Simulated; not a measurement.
**InP: a run for elastic constants**

The task is a run for elastic constants on InP. The structure is shown as the input types it.

The COD entry's cell or inner coordinates are ideal or old and differ from later refinements, so a difference from it is no clean test against experiment.

Method: DFT, PBEsol, PAW with the program's default frozen-core files, scalar-relativistic; elastic constants from stresses of strained cells.

1 further run of the same task is left out (set aside as unsound or not needed).

### 1 The starting structure

It takes space group F-43m (No. 216, cubic). Conventional cell: a = 5.879 Å, b = 5.879 Å, c = 5.879 Å, α = 90.00°, β = 90.00°, γ = 90.00°. Around In (site symmetry -43m) lie 4 P at 2.55 Å. P (site symmetry -43m) has 4 In at 2.55 Å as nearest neighbours.

As a file:

```xyz
2
Lattice="0.0000 2.9393 2.9393 2.9393 0.0000 2.9393 2.9393 2.9393 0.0000" Properties=species:S:1:pos:R:3 pbc="T T T"
In    0.0000    0.0000    0.0000
P     4.4090    4.4090    4.4090
```

### 2 Input and run

The input, input.yaml:

```yaml
crystal:
  lattice:
    - [0.0, 2.93932870906, 2.93932870906]
    - [2.93932870906, 0.0, 2.93932870906]
    - [2.93932870906, 2.93932870906, 0.0]
  atoms:
    - { symbol: In, position: [0.0, 0.0, 0.0] }
    - { symbol: P, position: [0.75, 0.75, 0.75] }
kpoints:
  mp_grid: { grid: [0, 8, 8] }
scf:
  occupations: { method: fixed }
  max_iter: 60
hamiltonian:
  xc: pbesol
  pseudopotentials: { kind: paw }
elastic:
  mode: relaxed_ion
  stencil: four_point
  amplitude: 0.005
```

Started as:

```
$ dft run input.yaml --threads 1 --pin off --max-ram 2560MiB --backend cpu --events-out ev --progress --plain --runs-dir out
```

Output:

```text
Error: invalid value for `kpoints.mp_grid.grid`: each dimension must be in 1..=255
```

Wall time 0.15 s (1 thread of Arm Neoverse V1, shared host); peak memory 0.078 GiB.

### 3 Reading the log

The program refused the input before any cycle. The line that matters: «invalid value for `kpoints.mp_grid.grid`: each dimension must be in 1..=255»

The suspect setting: kpoints.mp_grid.grid is [0, 8, 8]. The k-point mesh is ill-defined.

The cure: set kpoints.mp_grid.grid to [8, 8, 8].

### 4 The mended run

Other changes include scf.max_iter.

Changes to input.yaml since step 2:

```diff
@@ -9,6 +9,5 @@
 kpoints:
-  mp_grid: { grid: [0, 8, 8] }
+  mp_grid: { grid: [8, 8, 8] }
 scf:
   occupations: { method: fixed }
-  max_iter: 60
 hamiltonian:
```

Started as:

```
$ dft run input.yaml --threads 1 --pin off --max-ram 2560MiB --backend cpu --events-out ev --progress --plain --runs-dir out
```

Excerpt of the output:

```text
[...]
Basis set: ecut = 420 eV, 965 PW (Γ), exchange–correlation on 60×60×60 points (8 copies of the dense FFT grid, shifted against one another)
[...]
k-points: 29 of 512 (time reversal used)
[...]
SCF iter   1: F=—  HF=-6265.874817 eV  |F-HF|=—  |Δ(HF+E_count)|=         —  Δρ=5.36e-3  dr2=2.63e-2  ethr=1.77e-3  ⟨swp⟩=5.0  Hψ=1986  notcnv=0  defer=52
preconditioner: auto → none  [insulator: Δε(μ)=0.524 eV  Ē_g=14.594 eV  n_scr=14 (ndim 8)  ℏωp=22.1 eV  f_vac=0.021  ε∞_Penn≈3.3]
SCF iter   2: F=—  HF=-6265.865429 eV  |F-HF|=—  |Δ(HF+E_count)|=   9.39e-3  Δρ=1.85e-3  dr2=1.61e-3  ethr=1.46e-4  ⟨swp⟩=2.9  Hψ=773  notcnv=0  defer=54
[...]
Basis set: ecut = 420 eV, 957 PW (Γ), exchange–correlation on 60×60×60 points (8 copies of the dense FFT grid, shifted against one another)
[...]
k-points: 59 of 512 (time reversal used)
[...]
k-points: 95 of 512 (time reversal used)
[...]
relax step   1: F+E_penalty+E_count = -6265.86397622 eV  Δ(F+E_penalty+E_count) = +0.000e0 eV  max|allowed force component| = 7.905e-2 eV/Å  Δτ_max = 0.0000 Å  (10 SCF iters, accepted)
[...]
relax step   2: F+E_penalty+E_count = -6265.86437249 eV  Δ(F+E_penalty+E_count) = -3.963e-4 eV  max|allowed force component| = 2.408e-3 eV/Å  Δτ_max = 0.0052 Å  (8 SCF iters, accepted)
[...]
relax step   1: F+E_penalty+E_count = -6265.86478673 eV  Δ(F+E_penalty+E_count) = +0.000e0 eV  max|allowed force component| = 3.952e-2 eV/Å  Δτ_max = 0.0000 Å  (10 SCF iters, accepted)
[...]
relax step   2: F+E_penalty+E_count = -6265.86488586 eV  Δ(F+E_penalty+E_count) = -9.913e-5 eV  max|allowed force component| = 1.001e-9 eV/Å  Δτ_max = 0.0025 Å  (8 SCF iters, accepted)
[...]
relax step   1: F+E_penalty+E_count = -6265.86397622 eV  Δ(F+E_penalty+E_count) = +0.000e0 eV  max|allowed force component| = 7.905e-2 eV/Å  Δτ_max = 0.0000 Å  (10 SCF iters, accepted)
[...]
relax step   2: F+E_penalty+E_count = -6265.86437285 eV  Δ(F+E_penalty+E_count) = -3.966e-4 eV  max|allowed force component| = 1.871e-5 eV/Å  Δτ_max = 0.0050 Å  (8 SCF iters, accepted)
[...]
SCF iter   2: F=—  HF=-6265.864373 eV  |F-HF|=—  |Δ(HF+E_count)|=   6.74e-7  Δρ=2.07e-8  dr2=2.84e-13  ethr=1.25e-15 (applied; sched 1.00e-12)  ⟨swp⟩=3.3  Hψ=2524  notcnv=0  defer=143
SCF iter   3: F=-6265.864373 eV  HF=-6265.864373 eV  |F-HF|=0.00e0  |Δ(HF+E_count)|=  1.82e-12  Δρ=1.13e-8  dr2=5.45e-14  ethr=1.00e-12  ⟨swp⟩=3.2  Hψ=4269  notcnv=0
[...]
SCF converged after 9 iterations
Free energy (F): -6265.865044 eV
[...]
E sigma→0 (E₀):  -6265.865044 eV
Fermi energy:    6.779868 eV
[...]
  P = ⅓ Tr σ = -0.0167 GPa (-0.167 kbar)
[...]
```

Run time: 93 s. Hardware: 1 thread of Arm Neoverse V1, shared host; peak memory 0.38 GiB.

### 5 What came out

```
                           quantity               value
                          first try             refused
                              cause  ill-defined k-mesh
                         second try           converged
energy (zero set by the potentials)       -6265.8650 eV
```

The second try converges.
